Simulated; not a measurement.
All numbers below come from DFT, PBE, PAW with the program's default frozen-core files, scalar-relativistic.

Each compound is held at the geometry listed; prototypes and MP cells needn't be known phases (conventional cell, sites, settings):

BaAlGeH: P3m1, a = 4.34 Å, b = 4.34 Å, c = 5.22 Å, α = 90.00°, β = 90.00°, γ = 120.00°; Ba 1a (0.000 0.000 0.000), Al 1c (0.667 0.333 0.539), Ge 1b (0.333 0.667 0.455), H 1c (0.667 0.333 0.870); COD 4302558, measured; 8×8×6 k mesh, smearing 0.02 eV, no spin
AlCr2B2: Cmmm, a = 2.94 Å, b = 11.05 Å, c = 2.97 Å, α = 90.00°, β = 90.00°, γ = 90.00°; Al 2c (0.500 0.000 0.500), Cr 4i (0.500 0.647 0.000), B 4j (0.500 0.794 0.500); COD 4343334, reported; 11×11×10 k mesh, smearing 0.05 eV, cell moment 0.0 μB from parallel starts
SrAlSiH: P3m1, a = 4.23 Å, b = 4.23 Å, c = 4.96 Å, α = 90.00°, β = 90.00°, γ = 120.00°; Sr 1a (0.000 0.000 0.000), Al 1c (0.667 0.333 0.460), Si 1b (0.333 0.667 0.555), H 1c (0.667 0.333 0.108); MP-relaxed cell mp-570485; 7×7×5 k mesh, smearing 0.02 eV, no spin
AlFe2B2: Cmmm, a = 2.92 Å, b = 11.00 Å, c = 2.86 Å, α = 90.00°, β = 90.00°, γ = 90.00°; Al 2c (0.500 0.000 0.500), Fe 4i (0.000 0.146 0.000), B 4j (0.500 0.207 0.500); COD 4343330, reported; 10×10×10 k mesh, smearing 0.05 eV, cell moment 2.6 μB from parallel starts

Semilocal functionals give too small gaps and can close them; gaps under 0.4 eV may also close off the mesh.

Spin–orbit coupling is left out, though it moves levels of the heavy atoms by tenths of an eV or more.

The table gives the Bader charge on Al.

```json
{"compound": "BaAlGeH (P3m1)", "charge": "?", "gap": "0.84 eV"}
{"compound": "AlCr2B2 (Cmmm)", "charge": "?", "gap": "none"}
{"compound": "SrAlSiH (P3m1)", "charge": "+1.72 e", "gap": "0.64 eV"}
{"compound": "AlFe2B2 (Cmmm)", "charge": "+1.73 e", "gap": "none"}
```

Task: What belongs in the row "BaAlGeH (P3m1)", column "charge"?

Result: +1.61 e.

Task: Give the missing entry: row "AlCr2B2 (Cmmm)", column "charge".

Result: +1.47 e.

Timing: 4 timed runs behind this (inputs of 4 to 5 atoms) took 41 to 57 s of wall time each, on 1 to 2 threads (processor not recorded). The program was a development build.
